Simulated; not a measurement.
# Na4IrO4: one candidate structure

Aim: relax Na4IrO4 from this start, structure listed in a database for this formula (I4/m, No. 87), and see where it ends.

Method: DFT PBE, scalar-relativistic, plane waves, PAW.

1 further run of the same task is left out (it didn't finish).

**What is known from experiment.**

Sodium iridate Na₄IrO₄ crystallises in a tetragonal structure containing square-planar IrO₄ units [1]. Rietveld refinement of laboratory X-ray data, taken at room temperature on a single-phase powder made from sodium azide, sodium nitrate and IrO₂, gave a = 7.1840 ± 0.0004 Å, c = 4.7249 ± 0.0005 Å and a conventional cell volume of 243.85 ± 0.01 Å³ [1]. Thermal expansion and zero-point motion make this volume larger than that of a static lattice, typically by an amount of the order of 1 % in oxides, far more than the refinement uncertainty.

The Ir–O distance is printed as 1.942 Å in the experimental column of a table that also lists calculated structures and as 1.902 Å in a figure caption [1]. The difference of about 0.04 Å limits its use as a test of calculated bond lengths.

Magnetic susceptibility, measured on powder in a field of 3.5 T, shows antiferromagnetic ordering at about 25 K [1]. A Curie–Weiss fit between 100 and 400 K gave a Weiss constant of −74 K and an effective moment of 3.43 μB per formula unit, which the source considers similar to the ideal value for S = 3/2 [1]. This paramagnetic moment is to be compared with 2√(S(S+1)) = 3.87 μB for S = 3/2, and is not the ordered moment that a spin-polarised calculation yields.

Sources

[1] "Na4IrO4: Square-Planar Coordination of a Transition Metal in d5 Configuration due to Weak On-Site Coulomb Interactions" (2015, arXiv:1502.02275)

This is context; the session makes no direct comparison.

### Step 1. The starting structure

It takes space group I4/m (No. 87, tetragonal). Conventional cell: a = 7.082 Å, b = 7.082 Å, c = 4.698 Å, α = 90.00°, β = 90.00°, γ = 90.00°. Na (site symmetry m) is surrounded by 5 O at 2.27 to 2.48 Å. Ir (site symmetry 4/m) has 4 O at 1.92 Å in its first shell of neighbours. O (site symmetry m) is surrounded by 1 Ir at 1.92 Å and 5 Na at 2.27 to 2.48 Å.

Coordinates:

```
CELL_PARAMETERS angstrom
-3.54080 3.54080 2.34882
3.54080 -3.54080 2.34882
3.54080 3.54080 -2.34882
ATOMIC_POSITIONS crystal
Na 0.59029 0.19617 0.78647
Na 0.40971 0.80383 0.21353
Na 0.19617 0.40971 0.60588
Na 0.80383 0.59029 0.39412
Ir 0.00000 0.00000 0.00000
O 0.25769 0.08580 0.34349
O 0.74231 0.91420 0.65651
O 0.08580 0.74231 0.82811
O 0.91420 0.25769 0.17189
```

### Step 2. Quick check of gap, pressure and forces

File input.yaml:

```yaml
crystal:
  lattice:
    - [-3.5407969771, 3.5407969771, 2.3488229068]
    - [3.5407969771, -3.5407969771, 2.3488229068]
    - [3.5407969771, 3.5407969771, -2.3488229068]
  atoms:
    - { symbol: Na, position: [0.59029371, 0.19617345, 0.78646716] }
    - { symbol: Na, position: [0.40970629, 0.80382655, 0.21353284] }
    - { symbol: Na, position: [0.19617345, 0.40970629, 0.60587974] }
    - { symbol: Na, position: [0.80382655, 0.59029371, 0.39412026] }
    - { symbol: Ir, position: [0.0, 0.0, 0.0], spin: 1.0 }
    - { symbol: O, position: [0.25769172, 0.08580099, 0.34349272] }
    - { symbol: O, position: [0.74230828, 0.914199, 0.65650728] }
    - { symbol: O, position: [0.085801, 0.74230828, 0.82810927] }
    - { symbol: O, position: [0.914199, 0.25769172, 0.17189073] }
basis:
  ecutwfc: 420
kpoints:
  mp_grid: { grid: [6, 6, 6] }
hamiltonian:
  xc: pbe
scf:
  occupations: { method: gaussian, width: 0.1 }
  lower_state_search: "off"
output:
  forces: true
  stress: true
  eigenvalues: true
  populations: true
magnetization:
  spin_polarized: true
```

The run is started by

```console
> dft run input.yaml --threads 1 --pin off --max-ram 2560MiB --backend cpu --events-out ev --progress --plain --runs-dir out
```

The program printed, cut to the lines that bear on the results:

```text
Warning: RAYON_NUM_THREADS=1 ignored (pool sized by the plan → 1); use --threads N
[...]
Pseudopotentials: kind: paw
Pseudopotential: Na, paw, valence charge 9, recommended cutoff 420 eV (normal), Na.paw
Pseudopotential: Ir, paw, valence charge 17, recommended cutoff 420 eV (normal), Ir.paw
Pseudopotential: O, paw, valence charge 6, recommended cutoff 420 eV (normal), O.paw
Functional definition: PBE
[...]
Crystal: 9 atoms, lattice volume = 117.791 Å³
Basis set: ecut = 420 eV, 2307 PW (Γ), exchange–correlation on 80×80×80 points (8 copies of the dense FFT grid, shifted against one another)
Bands: 48, of which v1, the nominal top of the filled ones, is band 39 counted from 1 (38 counted from 0)
Symmetry: 8 space group operations
[...]
  atom   7  O      0.00215484    -0.00601222     0.00000000
  atom   8  O     -0.00601222    -0.00215484    -0.00000000
[...]
--- Stress (GPa, compression-positive) ---
        3.443229      -0.000000       0.000000
        0.000000       3.443229      -0.000000
        0.000000       0.000000       3.189179
  P = ⅓ Tr σ = 3.3585 GPa (33.585 kbar)
--- Band table (eV; the first three rows and the last of 72) ---
[...]
--- Löwdin populations: 9 sites ---
  site symbol       q [e]    m [muB]
     0     Na      8.2822    -0.0006
     1     Na      8.2822    -0.0006
     2     Na      8.2822    -0.0006
     3     Na      8.2822    -0.0006
     4     Ir     15.8419     1.6007
     5      O      6.9256     0.3502
     6      O      6.9256     0.3502
     7      O      6.9256     0.3502
     8      O      6.9256     0.3502
  spilling = 0.004245 (of n_electrons = 77.000000)
```

It took 30 s on 1 thread of Intel Xeon Platinum 8375C at 2.90GHz (Ice Lake), shared host; peak memory 0.63 GiB.

Per atom:

```tsv
atom	moment in the atom's sphere (μB)	Löwdin electrons
Na1	0.00	8.28
Na2	0.00	8.28
Na3	0.00	8.28
Na4	0.00	8.28
Ir5	1.13	15.84
O6	0.28	6.93
O7	0.28	6.93
O8	0.28	6.93
O9	0.28	6.93
```

The Löwdin counts miss 0.33 of the 77 electrons, which the atomic orbitals do not span, so they are no charges.

The probe gives pressure 3.4 GPa, largest force 0.08 eV/Å, gap on this mesh 0.39 eV. The gap decides the next run's mesh: 10×10×10 points and a smearing of 0.02 eV.

### Step 3. Full relaxation

File input.yaml:

```yaml
crystal:
  lattice:
    - [-3.5407969771, 3.5407969771, 2.3488229068]
    - [3.5407969771, -3.5407969771, 2.3488229068]
    - [3.5407969771, 3.5407969771, -2.3488229068]
  atoms:
    - { symbol: Na, position: [0.59029371, 0.19617345, 0.78646716] }
    - { symbol: Na, position: [0.40970629, 0.80382655, 0.21353284] }
    - { symbol: Na, position: [0.19617345, 0.40970629, 0.60587974] }
    - { symbol: Na, position: [0.80382655, 0.59029371, 0.39412026] }
    - { symbol: Ir, position: [0.0, 0.0, 0.0], spin: 1.25 }
    - { symbol: O, position: [0.25769172, 0.08580099, 0.34349272], spin: 0.31 }
    - { symbol: O, position: [0.74230828, 0.914199, 0.65650728], spin: 0.31 }
    - { symbol: O, position: [0.085801, 0.74230828, 0.82810927], spin: 0.31 }
    - { symbol: O, position: [0.914199, 0.25769172, 0.17189073], spin: 0.31 }
basis:
  ecutwfc: 420
kpoints:
  mp_grid: { grid: [10, 10, 10] }
hamiltonian:
  xc: pbe
scf:
  occupations: { method: gaussian, width: 0.02 }
output:
  forces: true
  stress: true
  eigenvalues: true
  populations: true
magnetization:
  spin_polarized: true
relax:
  adjacent_minimum: "off"
  f_tol: 0.01
  max_steps: 80
  cell: { stress_tol: 0.05 }
```

The run is started by

```console
> dft run input.yaml --threads 1 --pin off --max-ram 2560MiB --backend cpu --events-out ev --progress --plain --runs-dir out
```

The program printed:

```text
Warning: RAYON_NUM_THREADS=1 ignored (pool sized by the plan → 1); use --threads N
Engine: dft, x86_64-unknown-linux-gnu
[... 5 set-up lines as earlier in the session ...]
  parameter kappa = 0.804
  parameter beta = 0.06672455060314922
  exchange = pbe_x(kappa = kappa, mu = beta*pi^2/3)
  correlation = pbe_c(beta = beta)
Crystal: 9 atoms, lattice volume = 117.791 Å³
Basis set: ecut = 420 eV, 2307 PW (Γ), exchange–correlation on 80×80×80 points (8 copies of the dense FFT grid, shifted against one another)
Bands: 49, of which v1, the nominal top of the filled ones, is band 39 counted from 1 (38 counted from 0)
[... 1 set-up line as earlier in the session ...]
Space group: I4/m (ITA 87), of the structure as read, at distance tolerance 4.9e-5 Å
Magnetic group: BNS 87.75 (UNI 735), of the structure as read, at distance tolerance 4.9e-5 Å
k-points: 144 of 1000
Non-local potential: Na, projectors of the file, l = 0: 3, l = 1: 2, l = 2: 1
Non-local potential: Ir, projectors of the file, l = 0: 3, l = 1: 2, l = 2: 2, l = 3: 1
Non-local potential: O, projectors of the file, l = 0: 2, l = 1: 2, l = 2: 1
PAW form: soft (Blöchl's): semilocal exchange-correlation on the pseudo side does not see the compensation charge
PAW one-centre angular grid: Na, 110 points (default); XC on 64 Gauss nodes
PAW one-centre angular grid: Ir, 590 points (default); XC on 64 Gauss nodes
PAW one-centre angular grid: O, 110 points (default); XC on 64 Gauss nodes
Initial density: superposition of atomic densities (chi_scale 0.1, normalization cell, long waves kept (reshape's long-wave potential 0.03 eV rms))
Starting moments: Σ|m| = 2.49 μB on 5 of 9 sites
Initial wavefunctions: pseudopotential atomic-orbital guess
Functional: x = pbe(κ = 0.804, μ = 0.2195149727645171), c = pbe(β = 0.06672455060314922)
SCF iter   1: F=—  HF=-20152.697621 eV  |F-HF|=—  |Δ(HF+E_count)|=         —  Δρ=5.65e-2 (↑5.65e-2 ↓5.22e-2)  dr2=1.26e1  dr2_m=1.66e-1  M=2.122 μB ∫|m|=2.174 μB  β_m=0.30  ethr=3.10e-3  ⟨swp⟩=5.9  Hψ=48190  notcnv=0  defer=1
Mixer restart at iter 1: flushing history
preconditioner: auto → Kerker (q_TF=auto, 2.542 Å⁻¹)  [metal: Δε(μ)=0.003 eV  Ē_g=11.468 eV  σ=0.020 eV  W_gap=0.08  n_scr=36 (ndim 8)  ℏωp=20.8 eV  f_vac=0.000  D(μ)=6.59/eV (n_scr^D=62)]
spin=Collinear: Kerker preconditioning applied to the charge; magnetization (m = ρ↑ − ρ↓) channel mixes plain (no charge-response kernel on spin).
SCF iter   2: F=—  HF=-20150.157017 eV  |F-HF|=—  |Δ(HF+E_count)|=    2.54e0  Δρ=3.36e-2 (↑3.36e-2 ↓3.23e-2)  dr2=5.58e0  dr2_m=1.06e-1  M=2.237 μB ∫|m|=2.287 μB  β_m=0.51  ethr=3.10e-3  ⟨swp⟩=2.5  Hψ=24866  notcnv=0  defer=1177
SCF iter   3: F=—  HF=-20151.366217 eV  |F-HF|=—  |Δ(HF+E_count)|=    1.21e0  Δρ=1.42e-2 (↑1.40e-2 ↓1.42e-2)  dr2=1.11e0  dr2_m=6.03e-2  M=2.648 μB ∫|m|=2.701 μB  β_m=0.76  ethr=3.10e-3  ⟨swp⟩=2.5  Hψ=25125  notcnv=0  defer=1177
SCF iter   4: F=—  HF=-20152.093573 eV  |F-HF|=—  |Δ(HF+E_count)|=   7.27e-1  Δρ=5.22e-3 (↑5.22e-3 ↓4.49e-3)  dr2=1.21e-1  dr2_m=3.71e-3  M=3.000 μB ∫|m|=3.104 μB  β_m=0.88  ethr=1.45e-3  ⟨swp⟩=2.6  Hψ=23765  notcnv=0  defer=1277
SCF iter   5: F=—  HF=-20152.150211 eV  |F-HF|=—  |Δ(HF+E_count)|=         —  Δρ=1.96e-3 (↑1.96e-3 ↓1.45e-3)  dr2=2.46e-2  dr2_m=6.93e-4  M=3.000 μB ∫|m|=3.126 μB  β_m=0.88  ethr=1.57e-4  ⟨swp⟩=2.1  Hψ=20116  notcnv=0  defer=1282
Mixer restart at iter 5: flushing history
SCF iter   6: F=—  HF=-20152.148790 eV  |F-HF|=—  |Δ(HF+E_count)|=   1.42e-3  Δρ=1.04e-3 (↑8.57e-4 ↓1.04e-3)  dr2=1.03e-2  dr2_m=1.05e-4  M=3.000 μB ∫|m|=3.129 μB  β_m=0.94  ethr=3.19e-5  ⟨swp⟩=2.0  Hψ=16995  notcnv=0  defer=1282
SCF iter   7: F=—  HF=-20152.148297 eV  |F-HF|=—  |Δ(HF+E_count)|=   4.93e-4  Δρ=6.67e-4 (↑6.67e-4 ↓5.61e-4)  dr2=2.57e-3  dr2_m=5.93e-6  M=3.000 μB ∫|m|=3.131 μB  β_m=0.87  ethr=1.34e-5  ⟨swp⟩=2.0  Hψ=19796  notcnv=0  defer=1282
SCF iter   8: F=—  HF=-20152.148083 eV  |F-HF|=—  |Δ(HF+E_count)|=   2.15e-4  Δρ=2.41e-4 (↑1.84e-4 ↓2.41e-4)  dr2=4.52e-4  dr2_m=8.53e-6  M=3.000 μB ∫|m|=3.131 μB  β_m=0.94  ethr=3.34e-6  ⟨swp⟩=2.0  Hψ=19510  notcnv=0  defer=1282
SCF iter   9: F=—  HF=-20152.148125 eV  |F-HF|=—  |Δ(HF+E_count)|=   4.20e-5  Δρ=1.10e-4 (↑8.73e-5 ↓1.10e-4)  dr2=5.14e-5  dr2_m=9.01e-7  M=3.000 μB ∫|m|=3.131 μB  β_m=0.97  ethr=5.87e-7  ⟨swp⟩=2.1  Hψ=19422  notcnv=0  defer=1282
SCF iter  10: F=—  HF=-20152.148163 eV  |F-HF|=—  |Δ(HF+E_count)|=   3.88e-5  Δρ=5.40e-5 (↑3.16e-5 ↓5.40e-5)  dr2=1.02e-5  dr2_m=4.23e-7  M=3.000 μB ∫|m|=3.131 μB  β_m=0.98  ethr=6.67e-8  ⟨swp⟩=2.3  Hψ=24044  notcnv=0  defer=1282
SCF iter  11: F=—  HF=-20152.148170 eV  |F-HF|=—  |Δ(HF+E_count)|=   6.91e-6  Δρ=1.42e-5 (↑1.42e-5 ↓1.38e-5)  dr2=1.33e-6  dr2_m=3.42e-9  M=3.000 μB ∫|m|=3.131 μB  β_m=0.99  ethr=1.32e-8  ⟨swp⟩=2.2  Hψ=20269  notcnv=0  defer=1282
SCF iter  12: F=—  HF=-20152.148171 eV  |F-HF|=—  |Δ(HF+E_count)|=   4.96e-7  Δρ=8.20e-6 (↑6.64e-6 ↓8.20e-6)  dr2=3.99e-7  dr2_m=6.55e-9  M=3.000 μB ∫|m|=3.131 μB  β_m=0.99  ethr=1.73e-9  ⟨swp⟩=2.0  Hψ=24363  notcnv=0  defer=1282
SCF iter  13: F=—  HF=-20152.148171 eV  |F-HF|=—  |Δ(HF+E_count)|=   2.74e-8  Δρ=3.56e-6 (↑2.99e-6 ↓3.56e-6)  dr2=1.17e-7  dr2_m=4.08e-10  M=3.000 μB ∫|m|=3.131 μB  β_m=0.99  ethr=5.18e-10  ⟨swp⟩=2.0  Hψ=22472  notcnv=0  defer=1282
SCF iter  14: F=-20152.148171 eV  HF=-20152.148171 eV  |F-HF|=1.09e-8  |Δ(HF+E_count)|=   1.42e-8  Δρ=2.35e-6 (↑6.74e-7 ↓2.35e-6)  dr2=1.46e-8  dr2_m=1.14e-9  M=3.000 μB ∫|m|=3.131 μB  ethr=1.30e-10  ⟨swp⟩=9.1  Hψ=55818  notcnv=0
SCF 1 converged in 14 iterations: F = -20152.148171 eV  dr2 = 1.46e-8
relax step   1: F+E_penalty+E_count = -20152.14817081 eV  Δ(F+E_penalty+E_count) = +0.000e0 eV  max|allowed force component| = 7.132e-2 eV/Å  Δτ_max = 0.0000 Å  P = +3.359 GPa  Ω = 117.791 Å³  (14 SCF iters, dr2 threshold 1.00e-7 eV, accepted)
[... from here on, the SCF cycles and remarks between the steps are left out ...]
relax step   2: F+E_penalty+E_count = -20152.18969489 eV  Δ(F+E_penalty+E_count) = -4.152e-2 eV  max|allowed force component| = 7.153e-2 eV/Å  Δτ_max = 0.0125 Å  P = +1.128 GPa  Ω = 121.386 Å³  energy of the carried Pulay correction = -9.067e-3 eV  (8 SCF iters, dr2 threshold 9.00e-7 eV, accepted)
relax step   3: F+E_penalty+E_count = -20152.19668823 eV  Δ(F+E_penalty+E_count) = -6.993e-3 eV  max|allowed force component| = 3.128e-2 eV/Å  Δτ_max = 0.0164 Å  P = +0.021 GPa  Ω = 123.929 Å³  energy of the carried Pulay correction = -1.532e-2 eV  (7 SCF iters, dr2 threshold 9.00e-7 eV, accepted)
relax step   4: F+E_penalty+E_count = -20152.19647807 eV  Δ(F+E_penalty+E_count) = +2.102e-4 eV  max|allowed force component| = 1.404e-2 eV/Å  Δτ_max = 0.0073 Å  P = -0.078 GPa  Ω = 124.411 Å³  energy of the carried Pulay correction = -1.649e-2 eV  (7 SCF iters, dr2 threshold 6.11e-8 eV, accepted)
relax step   5: F+E_penalty+E_count = -20152.19700471 eV  Δ(F+E_penalty+E_count) = -5.266e-4 eV  max|allowed force component| = 9.765e-3 eV/Å  Δτ_max = 0.0135 Å  P = +0.011 GPa  Ω = 124.485 Å³  energy of the carried Pulay correction = -1.667e-2 eV  (6 SCF iters, dr2 threshold 1.03e-7 eV, accepted)
relax step   6: F+E_penalty+E_count = -20152.21983236 eV  Δ(F+E_penalty+E_count) = -2.283e-2 eV  max|allowed force component| = 1.012e-2 eV/Å  Δτ_max = 0.0000 Å  P = +0.310 GPa  Ω = 124.485 Å³  stress off target by 3.27e-1 GPa  SCF on the basis re-selected at this cell (its energy is not comparable with the rows above)  (11 SCF iters)
relax step   7: F+E_penalty+E_count = -20152.21876607 eV  Δ(F+E_penalty+E_count) = +1.066e-3 eV  max|allowed force component| = 1.396e-3 eV/Å  Δτ_max = 0.0064 Å  P = +0.044 GPa  Ω = 125.317 Å³  energy of the carried Pulay correction = -2.099e-3 eV  (6 SCF iters, dr2 threshold 2.67e-7 eV, accepted)
relax step   8: F+E_penalty+E_count = -20152.21840604 eV  Δ(F+E_penalty+E_count) = +3.600e-4 eV  max|allowed force component| = 6.812e-4 eV/Å  Δτ_max = 0.0021 Å  P = +0.003 GPa  Ω = 125.469 Å³  energy of the carried Pulay correction = -2.495e-3 eV  (6 SCF iters, dr2 threshold 6.42e-9 eV, accepted)
relax step   9: F+E_penalty+E_count = -20152.22092740 eV  Δ(F+E_penalty+E_count) = -2.521e-3 eV  max|allowed force component| = 6.646e-4 eV/Å  Δτ_max = 0.0000 Å  P = +0.016 GPa  Ω = 125.469 Å³  stress off target by 2.31e-2 GPa  SCF on the basis re-selected at this cell (its energy is not comparable with the rows above)  (8 SCF iters)
basis re-selected at this cell: Δ(F+E_penalty+E_count) = -2.521e-3 eV, ΔP = +0.014 GPa vs the last step (what re-selecting the basis moved, of the pressure what is left beyond the Pulay correction that the steps carried, after the strain that the cell walked since its last selection, with what the two solves' SCF thresholds leave and, on support functions, any second-order correction that the steps lacked; it is no measure of the basis error at this ecutwfc). This SCF's stress stands 2.31e-2 GPa from its target on what of the cell is left free (relax.cell.stress_tol is 5.00e-2 GPa) and its largest allowed force component is 6.65e-4 eV/Å (relax.f_tol is 1.00e-2 eV/Å): within both
SCF converged after 8 iterations
Magnetization: 3.0000 μB (40.0000 up, 37.0000 down)
Absolute magnetization: 3.1402 μB (∫|ρ↑−ρ↓|, with the PAW one-centre terms)
Spin contamination: 0.0084 ħ² per cell (⟨S²⟩ above its minimum at these occupations)
Per-site moments (μB) at R_I (Å): [(0.00404405078413576, 0.9496312044472098), (0.004044050784135787, 0.9496312044472088), (0.0040440507841358496, 0.9496312044472096), (0.004044050784135686, 0.9496312044472098), (1.148530722017261, 0.796224714321211), (0.2750332680271301, 0.7962247143212113), (0.2750332680271301, 0.796224714321211), (0.27503326802712996, 0.796224714321211), (0.27503326802712996, 0.7962247143212113)]
Free energy (F): -20152.220927 eV
Harris-Foulkes:  -20152.220927 eV  (|F-HF|=7.28e-12)
Internal energy: -20152.220927 eV  (E = F + TS)
E sigma→0 (E₀):  -20152.220927 eV
Fermi energy:    6.658732 eV
--- Per-component energies (eV) ---
  E_band       = -1177.339217
  E_kinetic    = 1800.165954
  E_local      = -8278.959769  (includes V_loc(G=0)·N_el)
  E_nonlocal   = 727.223503
  E_hartree    = 2990.808341
  E_xc         = -718.698044
  E_vxc        = -876.278394  (∫ρ·V_xc dr)
  E_paw        = -10906.485660  (= ΣΔE_a)
  E_vpaw       = -531.117286  (= ΣTr[D̂ρ^β])
  E_aug_tail   = 0.009908  (compensation charges beyond the density's cutoff)
  E_ewald      = -5766.285161
  E_smearing   = -0.000000  (= −TS)
  E_closure    = 0.000000  (closes the sum)
  Σ components = -20152.220927   (vs F -20152.220927, Δ=0.00e0)
--- Forces (eV/Å), atoms counted from 1 ---
  atom   1  Na    -0.00007276     0.00066464     0.00000000
  atom   2  Na     0.00007276    -0.00066464     0.00000000
  atom   3  Na    -0.00066464    -0.00007276     0.00000000
  atom   4  Na     0.00066464     0.00007276     0.00000000
  atom   5  Ir     0.00000000     0.00000000    -0.00000000
  atom   6  O     -0.00014336    -0.00012825    -0.00000000
  atom   7  O      0.00014336     0.00012825    -0.00000000
  atom   8  O      0.00012825    -0.00014336     0.00000000
  atom   9  O     -0.00012825     0.00014336     0.00000000
  max |Σ_I F_I| component: 2.60e-18 eV/Å
--- Stress (GPa, compression-positive) ---
        0.023057       0.000000       0.000000
       -0.000000       0.023057       0.000000
        0.000000       0.000000       0.002727
  P = ⅓ Tr σ = 0.0163 GPa (0.163 kbar)
--- Band table (eV; the first three rows and the last of 288) ---
  k-point 0 ↑: bands = ["-87.2167", "-44.4372", "-44.4255", "-44.4255", "-44.4249", "-44.3433", "-44.3433", "-43.7495", "-16.4476", "-16.4248", "-16.4052", "-16.4052", "-16.3718", "-16.3598", "-16.3526", "-16.3526", "-16.3319", "-16.3232", "-16.3232", "-16.2988", "-11.8855", "-11.2985", "-10.8189", "-10.8189", "0.3342", "0.5729", "0.7147", "1.4385", "1.4385", "3.0431", "3.0431", "3.4187", "3.4485", "3.7248", "4.4883", "4.4883", "4.5975", "5.8141", "5.8141", "6.2187", "8.9320", "10.8315", "12.7470", "12.7470", "13.0420", "13.5331", "14.7721", "15.7611", "16.6194"]
[... 3 lines left out ...]
--- Relaxed structure (7 steps of the walk, 7 accepted, 2 SCFs on fresh bases) ---
  F+E_penalty+E_count = -20152.22092740 eV   max|allowed force component| = 6.646e-4 eV/Å   (the final SCF, on the basis selected at the relaxed cell)
  cell:  # Å, volume = 125.4686 Å³
    - [-3.6309330762599084, 3.6309330762599084, 2.3792414751656645]
    - [3.6309330762599084, -3.6309330762599084, 2.3792414751656645]
    - [3.6309330762599084, 3.6309330762599084, -2.3792414751656645]
  atoms:
    - { symbol: Na, position: [0.5964223961714742, 0.19744015852119437, 0.7938625546926686] }
    - { symbol: Na, position: [0.4035776038285258, 0.8025598414788058, 0.20613744530733152] }
    - { symbol: Na, position: [0.19744015852119443, 0.4035776038285258, 0.6010177623497203] }
    - { symbol: Na, position: [0.8025598414788055, 0.5964223961714742, 0.3989822376502798] }
    - { symbol: Ir, position: [6.634395369869305e-20, -1.4241865770960537e-17, 6.634395369869305e-20] }
    - { symbol: O, position: [0.25299275756083467, 0.08152953491122286, 0.33452229247205756] }
    - { symbol: O, position: [0.7470072424391656, 0.9184704650887772, 0.6654777075279424] }
    - { symbol: O, position: [0.08152953491122299, 0.7470072424391655, 0.8285367773503884] }
    - { symbol: O, position: [0.9184704650887772, 0.2529927575608347, 0.17146322264961164] }
--- Löwdin populations: 9 sites ---
  site symbol       q [e]    m [muB]
     0     Na      8.2831    -0.0001
     1     Na      8.2831    -0.0001
     2     Na      8.2831    -0.0001
     3     Na      8.2831    -0.0001
     4     Ir     15.8388     1.6122
     5      O      6.9239     0.3470
     6      O      6.9239     0.3470
     7      O      6.9239     0.3470
     8      O      6.9239     0.3470
  spilling = 0.004325 (of n_electrons = 77.000000)
```

Run time: 21 min. Hardware: 1 thread of Intel Xeon Platinum 8375C at 2.90GHz (Ice Lake), shared host; peak memory 1.3 GiB.

The steps of the relaxation:

| step | E - E(step 1) (eV/cell) | largest force component (eV/Å) | pressure (GPa) | volume (Å³) |
| --- | --- | --- | --- | --- |
| 1 | 0.0000 | 0.0713 | 3.36 | 117.79 |
| 2 | -0.0415 | 0.0715 | 1.13 | 121.39 |
| 3 | -0.0485 | 0.0313 | 0.02 | 123.93 |
| 4 | -0.0483 | 0.0140 | -0.08 | 124.41 |
| 5 | -0.0488 | 0.0098 | 0.01 | 124.49 |
| 6 | -0.0717 | 0.0101 | 0.31 | 124.49 |
| 7 | -0.0706 | 0.0014 | 0.04 | 125.32 |
| 8 | -0.0702 | 0.0007 | 0.00 | 125.47 |
| 9 | -0.0728 | 0.0007 | 0.02 | 125.47 |

Step 1 is the start. Steps 6, 9 each repeat the geometry before them on a plane-wave basis chosen anew, so the energy can jump there without any move.

Lengths and angles in the start's conventional setting:

|  | before | after | change |
| --- | --- | --- | --- |
| a (Å) | 7.082 | 7.262 | +2.5 % |
| b (Å) | 7.082 | 7.262 | +2.5 % |
| c (Å) | 4.698 | 4.758 | +1.3 % |
| volume (Å³/atom) | 13.09 | 13.94 | +6.5 % |
| shortest distance (Å) | 1.923 | 1.930 | +0.4 % |
| space group (0.01 Å) | I4/m | I4/m | same |

The run keeps the 8 symmetry operations of the start, so it could not have lowered the symmetry.

By site:

```tsv
atom	moment in the atom's sphere (μB)	Löwdin electrons
Na1	0.00	8.28
Na2	0.00	8.28
Na3	0.00	8.28
Na4	0.00	8.28
Ir5	1.15	15.84
O6	0.28	6.92
O7	0.28	6.92
O8	0.28	6.92
O9	0.28	6.92
```

The Löwdin counts miss 0.33 of the 77 electrons, which the atomic orbitals do not span, so they are no charges.

(Continued in part 2 of 2.)
